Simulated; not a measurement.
**Co3Sn2S2 under changes of volume**

One of the cells (15.538 Å³/atom); the others are scaled copies at fixed shape and fractional positions:

```
CELL_PARAMETERS angstrom
2.67869 1.54655 4.37580
-2.67869 1.54655 4.37580
0.00000 -3.09309 4.37580
ATOMIC_POSITIONS crystal
Sn 0.00000 0.00000 0.00000
Sn 0.50000 0.50000 0.50000
Co 0.00000 0.50000 0.00000
Co 0.50000 0.00000 0.00000
Co 0.00000 0.00000 0.50000
S 0.71700 0.71700 0.71700
S 0.28300 0.28300 0.28300
```

- Program: an electronic-structure code
- Functional: PBEsol
- Potentials or basis: built-in PAW
- Cutoff: 420 eV (not typed: the program's choice for these potentials)
- k mesh: 6 × 6 × 6
- Occupations: fermi-dirac, width 0.05 eV
- Spin: collinear spin, ferromagnetic start
- Starting moments: [0.0, 0.0, 2.0, 2.0, 2.0, 0.0, 0.0] μB

```tsv
volume (Å³/atom)	energy over the lowest point (meV/atom)	pressure (GPa)	moment (μB per cell)	largest force (eV/Å)
14.606	?	?	?	?
14.917	0.00	0.0	0.88	0.269
15.227	2.71	-2.9	0.91	0.521
15.538	10.75	-5.4	0.93	0.754
15.849	23.49	-7.7	0.94	0.970
16.160	40.40	-9.7	0.96	1.168
16.470	60.98	-11.5	0.96	1.352
```

Q: What does the run at 14.606 Å³/atom give?

A: Energy over the lowest point 3.26 meV/atom; pressure 3.3 GPa; moment 0.85 μB per cell; largest force 0.005 eV/Å.

Worked out: A Birch-Murnaghan fit of order 3 (a polynomial in V^(-2/3)) to the other rows has its minimum at 14.92 Å³/atom with B0 = V·E''(V) = 147 GPa and B' = 4.7 at fixed shape and positions, which overstates the stiffness. It gives 3.23 meV/atom at 14.606 Å³/atom, against the run's 3.26, and -dE/dV = 3.3 GPa, against 3.3. A parabola through the other rows of the moment, of slope 0.112 μB per Å³/atom there, extrapolates to 0.85 μB, against the run's 0.85.

Energies are extrapolated to zero smearing.

Caveats: the PAW data sets come from PBE, with cores solved anew for the run's functional, which leaves a small shift of forces and pressure; forces of over 1 eV/Å show positions far from the minimum, so gaps and moduli don't describe the material at rest (some runs).

Run times: 7 timed runs behind this (PBEsol single point; inputs of 7 atoms) needed 9.1 to 14 s of wall time each (median 12 s), on 4 threads of AMD EPYC 7R43 (Zen 3). Launch command: `dft run input.yaml --threads 4 --pin off --max-ram 11264MiB --backend cpu --events-out ev --progress --plain --runs-dir out`. The hosts were shared, and the program was a development build.
